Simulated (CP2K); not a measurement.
GaAs:

```
As Ga
1.0
     2.67506    0.00000    0.00000
     0.00000    5.26948    0.00000
     0.00000    0.00000    2.82210
As Ga
1 1
Direct
  0.00000 0.00000 0.00061
  0.00000 0.50000 0.64939
```

Measurements of this composition are mostly on another form, of space group No. 216.

Base run:

| Quantity | Value |
| --- | --- |
| Program | CP2K 2026.2 |
| Functional | PBE |
| Potentials or basis | POTENTIAL_UZH As GTH-PBE-q5, Ga GTH-PBE-q13; TZVP-MOLOPT-PBE-GTH basis |
| Density cutoff | 9184 eV |
| k mesh | 10 × 5 × 9 |
| Occupations | fermi-dirac, width 0.05 eV |
| Spin | no spin polarisation |

Its results: band gap on the k mesh none (metal or under the smearing width); pressure 0.4 GPa.

Q: After a change of settings the same cell gave: band gap on the k mesh none (metal or under the smearing width); pressure -2.3 GPa. Which change was it?
A. functional from PBE to BEEF-vdW
B. functional from PBE to BLYP
C. functional from PBE to OLYP
D. functional from PBE to PBEsol

A: D.

PBEsol binds more tightly than PBE, so the same cell stands under less pressure.

Caveats: the basis of atomic orbitals isn't converged, which shifts pressures, moduli and gaps; the potentials were made for another functional, which shifts forces and pressure (some runs).

Run times: 7 timed runs behind this (inputs of 2 atoms) needed 29 to 71 s of wall time each (median 30 s), on one thread of Arm Neoverse V2. For example: PBE band structure, 30 s; PBEsol band structure, 30 s; BLYP band structure, 30 s; BEEF-vdW band structure, 33 s; OLYP band structure, 41 s. This isn't a like-for-like benchmark. The hosts were shared with other jobs.
